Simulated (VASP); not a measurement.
# MnSe (P1) in VASP: convergence with ENCUT

Aim: find how far ENCUT must go before the results for MnSe settle, at r2SCAN. This setting moves, with any that are tied to it; all else stays.

Program: VASP 6.6.1. These are calculated values, not measurements. Logs are shortened: lines on timing, memory, paths and dates and some standing lists are left out, and cuts for length are marked.

**1. The cell of the first run**

The typed cell holds 2 atoms: a = 4.115 Å, b = 4.115 Å, c = 4.115 Å, α = 60.00°, β = 60.00°, γ = 60.00°.

The cell isn't the ideal one: atoms moved at random, drawn with an rms of 0.02 Å.

**2. With ENCUT 200 eV**

Contents of INCAR:

```
SYSTEM = MnSe
PREC = Accurate
ENCUT = 200
EDIFF = 1E-6
ISMEAR = 0
SIGMA = 0.02
LREAL = .FALSE.
LASPH = .TRUE.
NELM = 100
ALGO = Normal
ISIF = 2
LWAVE = .FALSE.
LCHARG = .FALSE.
ISPIN = 2
MAGMOM = 0 4
LORBIT = 11
LMAXMIX = 4
METAGGA = R2SCAN
LMIXTAU = .TRUE.
```

Contents of KPOINTS:

```
Automatic mesh
0
G
  6 6 6
  0 0 0
```

Contents of POSCAR:

```
MnSe
1.0
    0.0000000000      2.9100000000      2.9100000000
    2.9100000000      0.0000000000      2.9100000000
    2.9100000000      2.9100000000      0.0000000000
Se Mn
1 1
Direct
    0.7467270000      0.7521780000      0.7470750000
   -0.0063280000     -0.0016140000     -0.0003520000
```

Potentials or basis: VASP PAW PBE potentials, release 64 (Se, Mn).

Command:

```bash
cat potpaw_PBE.64/Se/POTCAR potpaw_PBE.64/Mn/POTCAR > POTCAR
mpirun -np 1 vasp_std > vasp.out
```

Wall time 2.5 min (1 thread of Intel Xeon Platinum 8375C at 2.90GHz (Ice Lake), shared host); peak memory 0.16 GiB.

What came out:

```yaml
Free_energy: -30.2796 eV
Largest_force: 0.119 eV/Å
Band_gap_on_the_k_mesh: 0.49 eV, indirect (least direct gap 1.05 eV)
Net_moment: 5.00 μB per cell
Site_moments: Se +0.09; Mn +4.55 μB
Valence_electrons_inside_the_program's_atomic_spheres: Se 4.03; Mn 5.53
```

**3. With ENCUT 250 eV**

Edit INCAR of step 2 so:

```diff
@@ -2,3 +2,3 @@
 PREC = Accurate
-ENCUT = 200
+ENCUT = 250
 EDIFF = 1E-6
```

KPOINTS is that of step 2.

POSCAR is that of step 2.

Potentials or basis: VASP PAW PBE potentials, release 64 (Se, Mn).

Command:

```bash
cat potpaw_PBE.64/Se/POTCAR potpaw_PBE.64/Mn/POTCAR > POTCAR
mpirun -np 1 vasp_std > vasp.out
```

Wall time 2.6 min (1 thread of Intel Xeon Platinum 8375C at 2.90GHz (Ice Lake), shared host); peak memory 0.18 GiB.

What came out:

* Free energy: -30.7939 eV
* Largest force: 0.118 eV/Å
* Band gap on the k mesh: 0.50 eV, indirect (least direct gap 0.95 eV)
* Net moment: 5.00 μB per cell
* Site moments: Se +0.08; Mn +4.48 μB
* Valence electrons inside the program's atomic spheres: Se 3.99; Mn 5.41

**4. With ENCUT 300 eV**

Edit INCAR of step 3 so:

```diff
@@ -2,3 +2,3 @@
 PREC = Accurate
-ENCUT = 250
+ENCUT = 300
 EDIFF = 1E-6
```

KPOINTS is that of step 3.

POSCAR is that of step 3.

Command:

```bash
cat potpaw_PBE.64/Se/POTCAR potpaw_PBE.64/Mn/POTCAR > POTCAR
mpirun -np 1 vasp_std > vasp.out
```

Wall time 3.2 min (1 thread of Intel Xeon Platinum 8375C at 2.90GHz (Ice Lake), shared host); peak memory 0.19 GiB.

Results:

```
Free energy                                           : -30.8174 eV
Largest force                                         : 0.119 eV/Å
Band gap on the k mesh                                : 0.50 eV, indirect (least direct gap 0.93 eV)
Net moment                                            : 5.00 μB per cell
Site moments                                          : Se +0.07; Mn +4.46 μB
Valence electrons inside the program's atomic spheres : Se 3.99; Mn 5.39
```

**5. With ENCUT 350 eV**

Edit INCAR of step 4 so:

```diff
@@ -2,3 +2,3 @@
 PREC = Accurate
-ENCUT = 300
+ENCUT = 350
 EDIFF = 1E-6
```

KPOINTS is that of step 4.

POSCAR is that of step 4.

Command:

```bash
cat potpaw_PBE.64/Se/POTCAR potpaw_PBE.64/Mn/POTCAR > POTCAR
mpirun -np 1 vasp_std > vasp.out
```

It took 6.2 min on 1 thread of Intel Xeon Platinum 8375C at 2.90GHz (Ice Lake), shared host; peak memory 0.23 GiB.

Results:

- Free energy: -30.8169 eV
- Pressure: 3.1 GPa
- Largest force: 0.120 eV/Å
- Band gap on the k mesh: 0.50 eV, indirect (least direct gap 0.93 eV)
- Net moment: 5.00 μB per cell
- Site moments: Se +0.08; Mn +4.46 μB
- Valence electrons inside the program's atomic spheres: Se 3.99; Mn 5.39

**6. With ENCUT 400 eV**

Edit INCAR of step 5 so:

```diff
@@ -2,3 +2,3 @@
 PREC = Accurate
-ENCUT = 350
+ENCUT = 400
 EDIFF = 1E-6
```

KPOINTS is that of step 5.

POSCAR is that of step 5.

Potentials or basis: VASP PAW PBE potentials, release 64 (Se, Mn).

Command:

```bash
cat potpaw_PBE.64/Se/POTCAR potpaw_PBE.64/Mn/POTCAR > POTCAR
mpirun -np 1 vasp_std > vasp.out
```

Wall time 4.9 min (1 thread of Intel Xeon Platinum 8375C at 2.90GHz (Ice Lake), shared host); peak memory 0.24 GiB.

What came out:

```
Free energy                                           : -30.8169 eV
Pressure                                              : 3.1 GPa
Largest force                                         : 0.120 eV/Å
Band gap on the k mesh                                : 0.50 eV, indirect (least direct gap 0.94 eV)
Net moment                                            : 5.00 μB per cell
Site moments                                          : Se +0.08; Mn +4.47 μB
Valence electrons inside the program's atomic spheres : Se 4.00; Mn 5.39
```

**7. With ENCUT 450 eV**

Edit INCAR of step 6 so:

```diff
@@ -2,3 +2,3 @@
 PREC = Accurate
-ENCUT = 400
+ENCUT = 450
 EDIFF = 1E-6
```

KPOINTS is that of step 6.

POSCAR is that of step 6.

Command:

```bash
cat potpaw_PBE.64/Se/POTCAR potpaw_PBE.64/Mn/POTCAR > POTCAR
mpirun -np 1 vasp_std > vasp.out
```

Wall time 4.9 min (1 thread of Intel Xeon Platinum 8375C at 2.90GHz (Ice Lake), shared host); peak memory 0.25 GiB.

Results:

```
Free energy                                           : -30.8176 eV
Pressure                                              : 3.2 GPa
Largest force                                         : 0.120 eV/Å
Band gap on the k mesh                                : 0.50 eV, indirect (least direct gap 0.94 eV)
Net moment                                            : 5.00 μB per cell
Site moments                                          : Se +0.08; Mn +4.47 μB
Valence electrons inside the program's atomic spheres : Se 4.00; Mn 5.39
```

**8. With ENCUT 500 eV**

Edit INCAR of step 7 so:

```diff
@@ -2,3 +2,3 @@
 PREC = Accurate
-ENCUT = 450
+ENCUT = 500
 EDIFF = 1E-6
```

KPOINTS is that of step 7.

POSCAR is that of step 7.

Command:

```bash
cat potpaw_PBE.64/Se/POTCAR potpaw_PBE.64/Mn/POTCAR > POTCAR
mpirun -np 1 vasp_std > vasp.out
```

Wall time 8 min (1 thread of Intel Xeon Platinum 8375C at 2.90GHz (Ice Lake), shared host); peak memory 0.28 GiB.

What came out:

```yaml
Free_energy: -30.8182 eV
Pressure: 3.2 GPa
Largest_force: 0.120 eV/Å
Band_gap_on_the_k_mesh: 0.50 eV, indirect (least direct gap 0.94 eV)
Net_moment: 5.00 μB per cell
Site_moments: Se +0.08; Mn +4.47 μB
Valence_electrons_inside_the_program's_atomic_spheres: Se 4.00; Mn 5.39
```

**9. With ENCUT 600 eV**

Edit INCAR of step 8 so:

```diff
@@ -2,3 +2,3 @@
 PREC = Accurate
-ENCUT = 500
+ENCUT = 600
 EDIFF = 1E-6
```

KPOINTS is that of step 8.

POSCAR is that of step 8.

Potentials or basis: VASP PAW PBE potentials, release 64 (Se, Mn).

Command:

```bash
cat potpaw_PBE.64/Se/POTCAR potpaw_PBE.64/Mn/POTCAR > POTCAR
mpirun -np 1 vasp_std > vasp.out
```

Wall time 8.1 min (1 thread of Intel Xeon Platinum 8375C at 2.90GHz (Ice Lake), shared host); peak memory 0.36 GiB.

What came out:

```
Free energy                                           : -30.8193 eV
Pressure                                              : 3.2 GPa
Largest force                                         : 0.120 eV/Å
Band gap on the k mesh                                : 0.50 eV, indirect (least direct gap 0.94 eV)
Net moment                                            : 5.00 μB per cell
Site moments                                          : Se +0.08; Mn +4.47 μB
Valence electrons inside the program's atomic spheres : Se 4.00; Mn 5.39
```

**10. With ENCUT 800 eV**

Edit INCAR of step 9 so:

```diff
@@ -2,3 +2,3 @@
 PREC = Accurate
-ENCUT = 600
+ENCUT = 800
 EDIFF = 1E-6
```

KPOINTS is that of step 9.

POSCAR is that of step 9.

Potentials or basis: VASP PAW PBE potentials, release 64 (Se, Mn).

Command:

```bash
cat potpaw_PBE.64/Se/POTCAR potpaw_PBE.64/Mn/POTCAR > POTCAR
mpirun -np 1 vasp_std > vasp.out
```

OUTCAR:

```text
SYSTEM = MnSe
   PREC = Accurate
   ENCUT = 800
   EDIFF = 1E-6
   ISMEAR = 0
   LREAL = .FALSE.
   LASPH = .TRUE.
   NELM = 100
   ISIF = 2
   ISPIN = 2
   LORBIT = 11
   METAGGA = R2SCAN

 ion  position               nearest neighbor table
   1  0.747  0.752  0.747-   2 2.51   2 2.51   2 2.53   2 2.53
   2  0.994  0.998  1.000-   1 2.51   1 2.51   1 2.53   1 2.53

  LATTYP: Found a face centered cubic cell.
 ALAT       =     5.8200000000

  Lattice vectors:

 A1 = (   0.0000000000,   2.9100000000,   2.9100000000)
 A2 = (   2.9100000000,   0.0000000000,   2.9100000000)
 A3 = (   2.9100000000,   2.9100000000,   0.0000000000)

Analysis of symmetry for initial positions (statically):
=====================================================================
 Subroutine PRICEL returns:
 Original cell was already a primitive cell.

 Routine SETGRP: Setting up the symmetry group for a
 face centered cubic supercell.

 Subroutine GETGRP returns: Found  1 space group operations
 (whereof  1 operations were pure point group operations)
 out of a pool of 48 trial point group operations.

The static configuration has the point symmetry C_1 .

Analysis of symmetry for dynamics (positions and initial velocities):
=====================================================================
 Subroutine PRICEL returns:
 Original cell was already a primitive cell.

 Routine SETGRP: Setting up the symmetry group for a
 face centered cubic supercell.

 Subroutine GETGRP returns: Found  1 space group operations
 (whereof  1 operations were pure point group operations)
 out of a pool of 48 trial point group operations.

The dynamic configuration has the point symmetry C_1 .

Analysis of structural, dynamic, and magnetic symmetry:
=====================================================================
 Subroutine PRICEL returns:
 Original cell was already a primitive cell.

 Routine SETGRP: Setting up the symmetry group for a
 face centered cubic supercell.

 Subroutine GETGRP returns: Found  1 space group operations
 (whereof  1 operations were pure point group operations)
 out of a pool of 48 trial point group operations.

The overall configuration has the point symmetry C_1 .

 Subroutine INISYM returns: Found  1 space group operations
 (whereof  1 operations are pure point group operations),
 and found     1 'primitive' translations

----------------------------------------------------------------------------------------

                                     Primitive cell

  volume of cell :      49.2843

  direct lattice vectors                    reciprocal lattice vectors
     0.000000000  2.910000000  2.910000000    -0.171821306  0.171821306  0.171821306
     2.910000000  0.000000000  2.910000000     0.171821306 -0.171821306  0.171821306
     2.910000000  2.910000000  0.000000000     0.171821306  0.171821306 -0.171821306

[... 127 lines left out ...]
  ext. energy  EPLUGINS =         0.00000000
  ---------------------------------------------------
  free energy    TOTEN  =       -30.82185309 eV

  energy without entropy =      -30.82185309  energy(sigma->0) =      -30.82185309

 E-fermi :   3.0853     XC(G=0):  -9.4184

 val. band max:        2.9983091340   @ k =   0.0000   0.0000   0.0000
 cond. band min:       3.5016336720   @ k =   0.0000   0.5000   0.5000
 fundamental gap:      0.5033245380
 Fermi energy:         3.0852675677

 spin component 1

 k-point     1 :       0.0000    0.0000    0.0000
  band No.  band energies     occupation
      1     -11.5296      1.00000
      2      -2.2653      1.00000
      3      -2.2424      1.00000
      4      -2.2207      1.00000
      5      -0.9694      1.00000
      6      -0.9693      1.00000
      7       2.9780      1.00000
      8       2.9885      1.00000
      9       2.9983      1.00000
     10       3.9359      0.00000
     11       8.6966      0.00000
     12       8.7133      0.00000
[... 333 lines left out ...]
      1     -11.0770      1.00000
      2      -2.6812      1.00000
      3      -2.0609      1.00000
      4      -1.9851      1.00000
      5      -1.0357      1.00000
      6      -0.8977      1.00000
      7       0.4105      1.00000
      8       1.6899      1.00000
      9       1.7493      1.00000
     10       6.4450      0.00000
     11       7.9554      0.00000
     12       9.4380      0.00000

 [... further k-points ...]

 spin component 2

 k-point     1 :       0.0000    0.0000    0.0000
  band No.  band energies     occupation
      1     -11.2790      1.00000
      2      -0.0743      1.00000
      3      -0.0393      1.00000
      4      -0.0062      1.00000
      5       4.5378      0.00000
      6       4.5384      0.00000
      7       5.2011      0.00000
      8       6.6741      0.00000
      9       6.7053      0.00000
     10       6.7340      0.00000
     11       9.9734      0.00000
     12       9.9780      0.00000
[... 333 lines left out ...]
      1     -10.8500      1.00000
      2      -1.4637      1.00000
      3      -0.2158      1.00000
      4      -0.0949      1.00000
      5       4.1186      0.00000
      6       4.7076      0.00000
      7       5.0712      0.00000
      8       5.6415      0.00000
      9       5.9288      0.00000
     10       7.7213      0.00000
     11       9.5404      0.00000
     12      10.6503      0.00000

 [... further k-points ...]

------------------------ aborting loop because EDIFF is reached ----------------------------------------

  FORCE on cell =-STRESS in cart. coord.  units (eV):
  Direction    XX          YY          ZZ          XY          YZ          ZX
  --------------------------------------------------------------------------------------
  -------------------------------------------------------------------------------------
  Total        1.0001835      1.0003653      0.9955915      0.1616353      0.0292556      0.0126749
  in kB       32.5148153     32.5207281     32.3655361      5.2545764      0.9510646      0.4120466
  external PRESSURE =      32.4670265 kB  Pullay stress =       0.0000000 kB

 VOLUME and BASIS-vectors are now :
 -----------------------------------------------------------------------------
  energy-cutoff  :      800.00
  volume of cell :       49.28
      direct lattice vectors                 reciprocal lattice vectors
     0.000000000  2.910000000  2.910000000    -0.171821306  0.171821306  0.171821306
     2.910000000  0.000000000  2.910000000     0.171821306 -0.171821306  0.171821306
     2.910000000  2.910000000  0.000000000     0.171821306  0.171821306 -0.171821306

 POSITION                                       TOTAL-FORCE (eV/Angst)
 -----------------------------------------------------------------------------------
      4.36283      4.34696      4.36181        -0.021558     -0.009707     -0.117541
      5.81428      5.80056      5.79689         0.021558      0.009707      0.117541
 -----------------------------------------------------------------------------------
    total drift:                                0.000209     -0.000031     -0.000028

  FREE ENERGIE OF THE ION-ELECTRON SYSTEM (eV)
  ---------------------------------------------------
  free  energy   TOTEN  =       -30.8218530911 eV

  energy  without entropy=      -30.8218530911  energy(sigma->0) =      -30.82185309

 total charge

# of ion       s       p       d       tot
------------------------------------------
    1        1.427   2.542   0.027   3.996
    2        0.267   0.265   4.863   5.396
--------------------------------------------------
tot          1.694   2.807   4.891   9.392

 magnetization (x)

# of ion       s       p       d       tot
------------------------------------------
    1        0.012   0.045   0.019   0.076
    2        0.063   0.068   4.340   4.470
--------------------------------------------------
tot          0.074   0.113   4.359   4.546
```

Run time: 12 min. Hardware: 1 thread of Intel Xeon Platinum 8375C at 2.90GHz (Ice Lake), shared host; peak memory 0.48 GiB.

Results:

```
Free energy                                           : -30.8219 eV
Pressure                                              : 3.2 GPa
Largest force                                         : 0.120 eV/Å
Band gap on the k mesh                                : 0.50 eV, indirect (least direct gap 0.94 eV)
Net moment                                            : 5.00 μB per cell
Site moments                                          : Se +0.08; Mn +4.47 μB
Valence electrons inside the program's atomic spheres : Se 4.00; Mn 5.40
```

**11. Result**

```
 ENCUT  energy less the tightest run, at zero smearing (meV/atom)  largest site moment (μB)  gap on the mesh (eV)  SCF cycles  CPU time (s)  peak memory (GiB)
200 eV                                                     271.15                      4.55                 0.485          16           150               0.16
250 eV                                                      13.99                      4.48                 0.502          16           160               0.18
300 eV                                                       2.21                      4.46                 0.505          16           190               0.19
350 eV                                                       2.46                      4.46                 0.504          16           370               0.23
400 eV                                                       2.48                      4.47                 0.504          16           290               0.24
450 eV                                                       2.13                      4.47                 0.503          16           290               0.25
500 eV                                                       1.81                      4.47                 0.503          16           480               0.28
600 eV                                                       1.30                      4.47                 0.503          16           490               0.36
800 eV                                                       0.00                      4.47                 0.503          16           730               0.48
```

Against the tightest run, the largest site moment stays within 0.02 μB from 250 eV on; the gap on the mesh stays within 0.01 eV from 250 eV on. Not settled before the last step: the energy (to 1 meV/atom). The tightest run that finished is the yardstick and may itself not be fully converged.

Caveats: the PAW data sets were made with another functional, which shifts forces and pressure a little; a cell with one magnetic atom can't hold antiferromagnetic order, which such compounds often take.
